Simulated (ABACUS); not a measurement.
A run of ABACUS 3.10.1 is set up as follows.

File INPUT:

```
INPUT_PARAMETERS
suffix              RbAu
calculation         scf
basis_type          pw
pseudo_dir          ./
symmetry            1
dft_functional      pbesol
ecutwfc             76
pseudo_rcut         7
nspin               1
nbands              18
ks_solver           dav
smearing_method     fd
smearing_sigma      0.00367493
scf_thr             1e-08
scf_nmax            100
mixing_type         broyden
mixing_beta         0.7
cal_force           1
cal_stress          1
kpar                4
```

The input STRU:

```
ATOMIC_SPECIES
Au 196.9666 Au.upf
Rb 85.4678 Rb.upf

LATTICE_CONSTANT
1.8897261246

LATTICE_VECTORS
4.0980000000 0.0000000000 0.0000000000
0.0000000000 4.0980000000 0.0000000000
0.0000000000 0.0000000000 4.0980000000

ATOMIC_POSITIONS
Direct

Au
0.0
1
0.0000000000 0.0000000000 0.0000000000 1 1 1

Rb
0.0
1
0.5000000000 0.5000000000 0.5000000000 1 1 1
```

File KPT:

```
K_POINTS
0
Gamma
7 7 7 0 0 0
```

Potentials or basis: PseudoDojo NC SR 0.4.1 PBEsol standard, plane waves.

Command:

```console
$ OMP_NUM_THREADS=1 mpirun -np 4 abacus > log
```

Problem. Predict the band gap on the k mesh.

Solution. 1.05 eV, indirect (least direct gap 2.32 eV).

Problem. What does it give for the pressure?

Solution. -0.8 GPa.

Caveat: spin-orbit coupling is left out, which moves the levels of the heavy elements; an odd mesh through Γ misses points on the zone boundary, where band edges often lie.

Cost: the PBEsol single point behind this (2 atoms in its input) needed 7 s of wall time on 4 MPI ranks of Intel Xeon 6975P-C (Granite Rapids). The host was shared with other jobs, which can slow a run.
